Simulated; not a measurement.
**Al$_{2}$Ru: a vibration from a frozen displacement**

Method: DFT PBEsol, scalar-relativistic, plane waves, PAW. The runs took a 420 eV cutoff, a Γ-centred 10×10×10 mesh and Gaussian smearing (0.03 eV). No spin polarisation. Energies are free energies at this smearing, counted from the undisturbed cell; pressure is positive in compression.

The starting cell (relaxed at this level; it needn't be the usual structure):

```
Al Ru
1.0
     0.00000    3.98765    4.38508
     2.35057    0.00000    4.38508
     2.35057    3.98765    0.00000
Al Ru
4 2
Direct
  0.07895 0.42105 0.07895
  0.42105 0.07895 0.42105
  0.17105 0.82895 0.17105
  0.82895 0.17105 0.82895
  0.75000 0.75000 0.75000
  0.50000 0.50000 0.50000
```

Atom 5 (Ru) is moved by x along the Cartesian unit vector (0.000, 0.000, 1.000); the cell and all other atoms stay fixed. The cell's volume is 82.20 Å³; the moved atoms weigh 101.070 u together and the others 208.996 u. Some rows repeat others by symmetry and weren't run.

| x (Å) | ΔE (meV/cell) | total force on the moved atoms along the move (eV/Å) | pressure (GPa) |
| --- | --- | --- | --- |
| -0.1000 | 80.59 | 1.6174 | 0.4617 |
| -0.0875 | 61.65 | 1.4129 | 0.3542 |
| -0.0750 | 45.26 | 1.2094 | 0.2611 |
| -0.0625 | 31.41 | 1.0066 | 0.1824 |
| -0.0500 | 20.09 | 0.8045 | 0.1180 |
| -0.0250 | 5.02 | 0.4016 | 0.0323 |
| 0.0000 | 0.00 | 0.0000 | 0.0037 |
| 0.0250 | 5.02 | -0.4016 | 0.0323 |
| 0.0500 | 20.09 | -0.8045 | 0.1180 |
| 0.0625 | 31.41 | -1.0066 | 0.1824 |
| 0.0750 | 45.26 | -1.2094 | 0.2611 |
| 0.0875 | 61.65 | -1.4129 | 0.3542 |
| 0.1000 | 80.59 | -1.6174 | 0.4617 |

Question: What frequency belongs to this motion?

Answer: The force constant is k = −dF/dx = 16.064 eV/Å², from the parabola through x = -0.0250, 0 and 0.0250. In every cell the moved atoms swing against the rest, so the mass is μ = m₁m₂/(m₁ + m₂) = 68.125 u, and ν̃ = 521.5 cm⁻¹ × √(|k|/μ) = 253 cm⁻¹. The pattern needn't be a normal mode: ν̃² is then a weighted mean of the squared nonzero frequencies at the zone centre of this cell, taken without macroscopic field, so it lies between the lowest and the highest of them.

Question: How far does the harmonic law reach?

Answer: At x = -0.100 Å, kx²/2 = 80.32 meV against the computed 80.59 meV (+0.3 %): the well is still close to harmonic there.

Question: The pressure changes with x². What does that say about the frequency under compression?

Answer: With E = k(V)x²/2, k ∝ V^(−2γ) and x scaling with the cell as V^(1/3), P − P0 = −∂E/∂V = (2γ − 2/3) ΔE/V. At x = 0.0500 Å, V(P − P0) = 82.20 × 0.11433 / 160.2 eV = 58.66 meV and ΔE = 20.09 meV, so γ = 1/3 + V(P − P0)/(2ΔE) = 1.79. This is the Grüneisen parameter of the motion under uniform scaling of the cell: shrinking the cell evenly by 1 % in volume raises the frequency by about 1.79 %.

The gap closes along the scan, which can put kinks into the curve.

Run times: 7 of the runs behind this (PBEsol single point; inputs of 6 atoms) took 17 to 50 s of wall time each (median 50 s), on one thread of Arm Neoverse V2. Launch command: `dft run input.yaml --threads 1 --pin off --max-ram 2560MiB --backend cpu --events-out ev --progress --plain --runs-dir out`. The hosts were shared with other jobs. The program was a development build.
